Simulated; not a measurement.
**InRh: the effect of functional**

The system is InRh.

```
CELL_PARAMETERS angstrom
3.15281 0.00000 0.00000
0.00000 3.15281 0.00000
0.00000 0.00000 3.15281
ATOMIC_POSITIONS crystal
In 0.50000 0.50000 0.50000
Rh 0.00000 0.00000 0.00000
```

The cell isn't the ideal one: volume scaled by 0.96.

Alike in all runs:

| Quantity | Value |
| --- | --- |
| Program | unnamed code |
| Task | single point |
| Potentials or basis | built-in PAW |
| k mesh | 8 × 8 × 8 |
| Occupations | fermi-dirac, width 0.05 eV |
| Spin | no spin polarisation |

**Question.** One run gave: pressure 6.5 GPa. Which functional did it use?
A. LDA
B. r2SCAN
C. PBEsol

**Answer.** C.

```tsv
functional	cutoff	pressure (GPa)
LDA	420 eV (not typed: the program's choice for these potentials)	1.4
PBEsol	420 eV (not typed: the program's choice for these potentials)	6.5
r2SCAN	500 eV (not typed: the program's choice for these potentials)	9.3
```

Caveats: the PAW data sets come from PBE, with cores solved anew for the run's functional, which leaves a small shift of forces and pressure.

Runs at the PBE level aren't shown here.

Wall times with 2 atoms in the input: PBEsol single point, 3.9 s; LDA single point, 4 s; r2SCAN single point, 7.4 s. They ran on 2 threads of Intel Xeon at 2.5 GHz (Skylake/Cascade Lake). This isn't a like-for-like benchmark. The hosts were shared with other jobs. The program was a development build.
